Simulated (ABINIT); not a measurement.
A run of ABINIT 10.8.3 (patched build) is set up as follows.

run.abi

```
# Pseudopotentials
pp_dirpath "./"
pseudos "In.GGA_PBE-JTH.xml, As.GGA_PBE-JTH.xml"

# Structure
acell 4.3113997005 4.3113997005 7.08878558 Angstrom
rprim
     1.0000000000     0.0000000000     0.0000000000
    -0.5000000000     0.8660254038     0.0000000000
     0.0000000000     0.0000000000     1.0000000000
ntypat 2
znucl 49 33
natom 4
typat 1 1 2 2
xred
     0.3333333333     0.6666666667     0.0005881400
     0.6666666667     0.3333333333     0.5005881400
     0.3333333333     0.6666666667     0.3749118600
     0.6666666667     0.3333333333     0.8749118600

# Plane-wave basis
ecut 22.0
pawecutdg 44.0
pawxcdev 0

# k points
kptopt 1
ngkpt 7 7 4
nshiftk 1
shiftk 0.0 0.0 0.0

# Exchange and correlation
ixc 11

# Bands and occupations
nband 34
occopt 3
tsmear 0.05 eV

# SCF cycle
nstep 100
tolvrs 1.0e-9

# Output
iomode 3
prtwf 0
prtden 0
prteig 0
prtebands 0
enunit 1
```

Potentials or basis: JTH PAW PBE v2.0.

Run with:

```console
$ abinit run.abi > log 2>&1
```

(1) Estimate the pressure.

(2) Estimate the band gap on the k mesh.

Results:

(1) 2.0 GPa.

(2) none (metal or under the smearing width).

Caveat: this crystal is a semiconductor, whose small gap the functional closes, so the metal is an error of the method.

A run of the PBE single point behind this (4 atoms in its input) took 2.1 min (wall time) on one thread of Arm Neoverse V2. The host was shared with other jobs, which can slow a run.
